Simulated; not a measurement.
Input for the program (plane-wave DFT, PAW):

```yaml
crystal:
  lattice:
    - [0.0, 2.2742384953, 2.2742384953]
    - [2.2742384953, 0.0, 2.2742384953]
    - [2.2742384953, 2.2742384953, 0.0]
  atoms:
    - { symbol: Ga, position: [0.0, 0.0, 0.0] }
    - { symbol: "N", position: [0.75, 0.75, 0.75] }
basis:
  ecutwfc: 420
kpoints:
  mp_grid: { grid: [10, 10, 10] }
hamiltonian:
  xc: pbe
scf:
  occupations: { method: gaussian, width: 0.02 }
  n_extra_bands: 12
output:
  forces: false
  stress: false
  eigenvalues: true
  optics: { e_range: [0, 14], sigma: 0.1, nscf_kmesh: { grid: [15, 15, 15] } }
checkpoint:
  read: start.run
  write: ck
  compress: false
  write_wavefunctions: false
  write_every: 100000
```

Run as
```bash
dft run input.yaml --threads 1 --pin off --max-ram 2560MiB --backend cpu --events-out ev --progress --plain --runs-dir out
```

All numbers below come from DFT PBE, scalar-relativistic, plane waves, PAW.

From the run's log, abridged (iterations and final results):

```
SCF iter   1: F=—  HF=-4167.907941 eV  |F-HF|=—  |Δ(HF+E_count)|=         —  Δρ=3.64e-6  dr2=1.37e-9  ethr=1.02e-8  ⟨swp⟩=3.0  Hψ=7529  notcnv=0
SCF iter   2: F=—  HF=-4167.907941 eV  |F-HF|=—  |Δ(HF+E_count)|=  8.68e-10  Δρ=1.74e-6  dr2=2.90e-10  ethr=7.63e-12  ⟨swp⟩=1.9  Hψ=1212  notcnv=0
SCF iter   3: F=-4167.907941 eV  HF=-4167.907941 eV  |F-HF|=1.82e-12  |Δ(HF+E_count)|=  1.10e-10  Δρ=9.32e-8  dr2=1.46e-12  ethr=1.61e-12  ⟨swp⟩=2.2  Hψ=1150  notcnv=0
SCF iter   4: F=-4167.907941 eV  HF=-4167.907941 eV  |F-HF|=9.09e-13  |Δ(HF+E_count)|=  3.64e-12  Δρ=3.45e-8  dr2=1.39e-13  ethr=1.00e-12  ⟨swp⟩=1.0  Hψ=987  notcnv=0
SCF iter   5: F=-4167.907941 eV  HF=-4167.907941 eV  |F-HF|=1.82e-12  |Δ(HF+E_count)|=  9.09e-13  Δρ=9.03e-9  dr2=1.37e-14  ethr=1.00e-12  ⟨swp⟩=1.0  Hψ=987  notcnv=0
SCF iter   6: F=-4167.907941 eV  HF=-4167.907941 eV  |F-HF|=2.73e-12  |Δ(HF+E_count)|=  9.09e-13  Δρ=1.57e-9  dr2=5.23e-16  ethr=1.00e-12  ⟨swp⟩=1.0  Hψ=987  notcnv=0
SCF iter   7: F=-4167.907941 eV  HF=-4167.907941 eV  |F-HF|=0.00e0  |Δ(HF+E_count)|=  2.73e-12  Δρ=3.56e-10  dr2=2.07e-17  ethr=1.00e-12  ⟨swp⟩=1.0  Hψ=2162  notcnv=0
SCF 1 converged in 7 iterations: F = -4167.907941 eV  dr2 = 2.07e-17
SCF converged after 7 iterations
Free energy (F): -4167.907941 eV
Harris-Foulkes:  -4167.907941 eV  (|F-HF|=0.00e0)
Internal energy: -4167.907941 eV  (E = F + TS)
E sigma→0 (E₀):  -4167.907941 eV
Fermi energy:    10.008839 eV
--- Per-component energies (eV) ---
  E_band       = -12.263582
  E_kinetic    = 246.000724
  E_local      = -1971.445272  (includes V_loc(G=0)·N_el)
  E_nonlocal   = 474.232165
  E_hartree    = 904.989979
  E_xc         = -128.406147
  E_vxc        = -133.611898  (∫ρ·V_xc dr)
  E_paw        = -2120.319662  (= ΣΔE_a)
  E_vpaw       = -437.419289  (= ΣTr[D̂ρ^β])
  E_aug_tail   = 0.000031  (compensation charges beyond the density's cutoff)
  E_ewald      = -1572.959758
  E_smearing   =  0.000000  (= −TS)
--- Band table (eV; the first three rows and the last of 47) ---
  k-point 0: bands = ["-6.4633", "-4.2272", "-4.2272", "-4.2272", "-3.9367", "-3.9367", "9.2383", "9.2383", "9.2383", "10.7791", "19.3769", "19.3769", "19.3769", "26.4675", "27.8110", "27.8110", "27.8110", "28.7100", "28.7100", "31.5717", "41.3949"]
  k-point 1: bands = ["-6.3609", "-4.2148", "-4.2148", "-4.1853", "-3.9379", "-3.9379", "8.1258", "9.1351", "9.1351", "11.6602", "18.8797", "19.5342", "19.5342", "26.5102", "26.5102", "26.5368", "27.9279", "30.5930", "30.5930", "33.1067", "40.6582"]
  k-point 2: bands = ["-6.1083", "-4.1859", "-4.1859", "-4.0129", "-3.9366", "-3.9366", "6.3523", "8.8821", "8.8821", "12.7326", "18.1067", "19.7904", "19.7904", "25.4443", "25.7613", "25.7613", "30.1747", "33.1291", "33.1291", "36.1474", "39.1767"]
  k-point 46: bands = ["-5.5217", "-4.0951", "-4.0587", "-3.9384", "-3.9114", "-2.0055", "3.5919", "5.7662", "5.8090", "15.0145", "17.1763", "19.7363", "20.2999", "23.9570", "28.7468", "32.0237", "33.0644", "36.0653", "38.2035", "39.1129", "39.1686"]
```

Self-consistency was reached.

The run took 18 s on 1 thread of Arm Neoverse V2 (shared host), peak memory 0.58 GiB.

The run starts from the saved density of an earlier one, so iterations and time are fewer than from atoms.